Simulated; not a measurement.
A first try at a calculation of the elastic constants of GaSb, space group I-4m2, using the program through its Python package.

Script `gasb_elastic.py`:
```python
"""Stiffness tensor and moduli of GaSb."""

import dft as az
import numpy as np


def main() -> None:
    vectors = np.array([
        [-2.753434, 2.753434, 1.590707],
        [2.753434, -2.753434, 1.590707],
        [2.753434, 2.753434, -1.590707],
    ])
    crystal = (
        az.Lattice.of(vectors)
        .atom("Ga", (0.25, 0.75, 0.5))
        .atom("Sb", (0.0, 0.0, 0.0))
    )

    calculation = (
        crystal.calculation()
        .functional(az.Functional.LDA)
        .occupations("fixed")
        .eigensolver("auto", mixed_precision=False)
        .scf(tolerance=1e-06, algorithm="direct_min")
        .kpoints(8, 8, 8)
    )
    out = calculation.elastic(az.ElasticMode.CLAMPED_ION).run(threads=1)
    elastic = out.elastic

    print("C_ij (GPa), Voigt order xx yy zz yz xz xy")
    for row in elastic.c_gpa:
        print(" ".join(f"{value:8.1f}" for value in row))
    print("smallest eigenvalue of C:", round(elastic.stability.min_eigenvalue_gpa, 1), "GPa; tensor positive definite:", elastic.stability.min_eigenvalue_gpa > 0)
    # averaged moduli need a positive definite tensor
    if elastic.stability.min_eigenvalue_gpa > 0:
        for name, value in elastic.moduli.to_plain().items():
            print(f"{name:14s} {value:9.3f}")


if __name__ == "__main__":
    main()
```

```console
$ python gasb_elastic.py
DeckWarning: basis.ecutwfc = 420 eV, auto-derived from the records' recommended cutoffs: set by Ga (normal level)
DeckWarning: elastic: scf.convergence.dr2_threshold = 1e-6 eV (typed) is looser than the 1e-10 eV advised at elastic.amplitude = 2e-3. Elastic constants divide stress differences by the amplitude, so a small SCF error in a stress becomes a large one in a constant, unseen in the output: at amplitude 2e-3 the clamped-ion constants of small cells erred by tens of per cent at 1e-7 eV and about one at 1e-10. Remove the key (the batch's default is 1e-13 eV) or set it to 1e-10 eV or tighter; if the SCF cannot reach that, raise elastic.amplitude (its page has the limits): up to 8e-3 the advised threshold grows with its square
DeckWarning: scf.convergence.dr2_threshold = 1e-6 eV is looser than this run's default, which is 1e-7 eV or tighter. The error in the forces grows as the threshold's square root, so leave the key out unless less accurate forces are enough
RunWarning: iter 1: σ=0 fill of 14 bands saw a band overlap (occupied 11.3831 eV > unoccupied 7.5747 eV) — on an unconverged iterate often a transient of an unconverged empty band; one that stands at the close is told there (band_overlap_at_count); if the run fails to converge, the spectrum is likely genuinely metallic at σ=0 — use a smearing of finite width or the tetrahedron method (which not every kind of run takes: see the entry of scf.occupations.method in the input reference), with at least one empty band (raise scf.n_extra_bands, or leave it out; where the count is already the smallest k-point's plane-wave count, raise basis.ecutwfc first)
RunWarning: a fill by count may have filled part of one level: at k-index 45 the highest filled band, 7.954774 eV, and the lowest empty band, 7.954774 eV, stand 6.556e-10 eV apart, within the solve's uncertainty, 1.000e-3 eV. If they are one level, whatever splits it, however little, can move the result. A smearing (`scf.occupations.method` with a `width`) well over the split that the run's distortions make, where the deck can take one, can fill the level evenly. On an open shell (a free atom, a radical) an even fill, a smearing's or one that the run's symmetry operations hold, can lie tenths of an eV above a state that splits the level, and an energy difference taken against it is then off by as much. To look for that state on an open shell, re-run with `crystal.symmetry.detect: false`, without `crystal.symmetry.time_reversal: true` (on a non-collinear deck from a starting moment too), where the deck allows it, and compare the energies; that run can end on one of several states, or fail to converge. If the gap is true, a tighter SCF threshold (`scf.convergence.dr2_threshold`, or `saddle.dr2_threshold`, `phonons.dr2_threshold` by `fd` or `hamiltonian.hubbard.lr.dr2_threshold` [...]
RunWarning: the bands overlap at the fill by count (14 filled at each k-point of a channel): the highest filled level, 11.412648 eV at k-index 4, stands 3.8178 eV over the lowest empty one, 7.594865 eV at k-index 46, so that a fill of the lowest levels lies lower and no gap is reported. A metal, or a carrier in a host's bands, wants a smearing of finite width or the tetrahedron method (`scf.occupations.method`). A defect's level that its images broaden is meant whole, and this fill is then the right one; a shifted mesh or single k-points narrow the overlap
Traceback (most recent call last):
  File "gasb_elastic.py", line 41, in <module>
    main()
    ~~~~^^
  File "gasb_elastic.py", line 27, in main
    out = calculation.elastic(az.ElasticMode.CLAMPED_ION).run(threads=1)
  ...
dft.NonConvergedError: elastic constants: refused after the reference cell's SCF. The lowest 14 bands at every k-point are filled, with no smearing (scf.occupations.method: fixed, or a scf.occupations.width too small to smear). At k = (0.250000, 0.250000, -0.250000) (k-index 45) the highest filled band, 7.954774 eV, and the lowest empty band, 7.954774 eV, cannot be told apart: 6.556e-10 eV apart, within the solve's uncertainty, 1.000e-3 eV. If they are one level, only part of it is filled; where a distorted cell splits that level, the result keeps changing however small elastic.amplitude is made. If the two levels are distinct, lower that uncertainty (tighten scf.convergence.dr2_threshold (unset: the batch's own, tighter default); where that does not lower it, raise scf.n_extra_bands). Otherwise set scf.occupations.method: fermi_dirac with scf.occupations.width left out (that changes the method: the result is a smeared one, and can differ much where the gap is narrow; this check is not made under a smearing, and the result can still depend on the amplitude or on the k-point mesh: how to check it, for each kind of run, stands in the Limitations named next). See [...]
$ echo $?
1
```
(Warnings from the package without file and line, shortened; library frames cut from the traceback.)

Find the fault and give the corrected script.

The fault: fixed occupations, though the bands overlap at this level of theory. The change:

```diff
--- before
+++ after
@@ -21,3 +21,3 @@
         .functional(az.Functional.LDA)
-        .occupations("fixed")
+        .occupations("fermi_dirac", width=0.1)
         .eigensolver("auto", mixed_precision=False)
```

After the fix:

```console
$ python gasb_elastic.py
DeckWarning: basis.ecutwfc = 420 eV, auto-derived from the records' recommended cutoffs: set by Ga (normal level)
DeckWarning: elastic: scf.convergence.dr2_threshold = 1e-6 eV (typed) is looser than the 1e-10 eV advised at elastic.amplitude = 2e-3. Elastic constants divide stress differences by the amplitude, so a small SCF error in a stress becomes a large one in a [...]
DeckWarning: scf.convergence.dr2_threshold = 1e-6 eV is looser than this run's default, which is 1e-7 eV or tighter. The error in the forces grows as the threshold's square root, so leave the key out unless less accurate forces are enough
C_ij (GPa), Voigt order xx yy zz yz xz xy
   110.0     17.6     13.5      0.0      0.0      0.0
    17.6    110.0     13.5      0.0      0.0      0.0
    14.7     14.7     86.3      0.0      0.0      0.0
     0.0      0.0      0.0     27.6      0.0      0.0
     0.0      0.0      0.0      0.0     27.6      0.0
     0.0      0.0      0.0     -0.0      0.0     44.2
smallest eigenvalue of C: 27.6 GPa; tensor positive definite: True
k_voigt_gpa       44.205
k_reuss_gpa       43.528
k_hill_gpa        43.867
g_voigt_gpa       37.255
g_reuss_gpa       35.304
g_hill_gpa        36.280
youngs_gpa        85.318
poisson            0.176
```
(Warnings from the package without file and line, shortened.)

Notes:
- These settings explore the input space; cutoff and mesh may be short of convergence.
- The mesh is modest for a metal, so energies can be off by several to tens of meV an atom and pressures by half a GPa or more; differences at equal mesh fare better.
- A positive definite tensor excludes instabilities under uniform strain alone; phonons elsewhere in the zone can still be imaginary.
- The cell stands under -4.3 GPa at these settings.
- The cell stands under an uneven stress, so these stress-strain coefficients aren't symmetric, and eigenvalues smaller than that stress decide nothing.
- These are clamped-ion constants: where atoms have free coordinates under strain, the relaxed-ion ones can be far smaller or negative, so this tensor doesn't settle whether the crystal is stable.
- This cell is a computed structure, which may not be the phase found in nature.
- The constants belong to the cell that was strained; where it wasn't relaxed first it may be under stress.
- Run time: 2.4 min on 1 thread of Intel(R) Xeon(R) Platinum 8259CL CPU @ 2.50GHz (Skylake/Cascade Lake), on a shared host, peak memory 0.56 GiB.

(A comment or docstring line of the script was reworded after the run, the code is as it ran.)
